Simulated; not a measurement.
# ZnO, one cell by several methods

```
Zn O
1.0
     0.00000    2.14000    2.14000
     2.14000    0.00000    2.14000
     2.14000    2.14000    0.00000
Zn O
1 1
Direct
  0.00000 0.00000 0.00000
  0.50405 0.50405 0.50405
```

Atoms are numbered in the order listed.

The cell comes from COD entry 1534836, which wasn't checked; take it as a given geometry. The listed cell was then made from it by scaling, straining or moving an atom.

All numbers are computed: DFT, PBE, PAW with the program's default frozen-core files, scalar-relativistic; DFT, PBE, all-electron PAW with datasets made for the crystal, scalar-relativistic; DFT, PBE, all-electron LAPW, scalar-relativistic.

For PAW: a Γ-centred 11×11×11 k mesh, Fermi–Dirac smearing of 0.01 eV, cutoff 420 eV, no spin polarisation. The crystal-made all-electron datasets (AE datasets) take a cutoff of 420 eV at this cell. LAPW targets a basis error of 0.25 meV/atom. The runs share mesh, smearing and spin set-up. Plane-wave (PAW) pressures include the program's estimate of the Pulay term.

Stress and pressure are positive in compression.

The change that made this cell: atom 2 (O) moved by (0.0173, 0.0173, 0.0173) Å.

```json
{"quantity": "pressure (GPa)", "PAW": "6.31", "AE datasets": "6.18", "LAPW": "6.18"}
{"quantity": "force on Zn1, x (eV/Å)", "PAW": "0.047", "AE datasets": "0.046", "LAPW": "0.046"}
{"quantity": "force on O2, x (eV/Å)", "PAW": "-0.047", "AE datasets": "-0.046", "LAPW": "-0.046"}
{"quantity": "band gap (eV)", "PAW": "0.932", "AE datasets": "0.948", "LAPW": "0.948"}
```

PAW's pressure differs from the LAPW value by +0.13 GPa. Datasets made for the crystal and LAPW share parts of one code, so their agreement isn't an independent check.

Timing: 3 timed runs behind this (inputs of 2 atoms) needed 5.6 to 48 s of wall time each, on one thread (processor not recorded). The program was a development build.
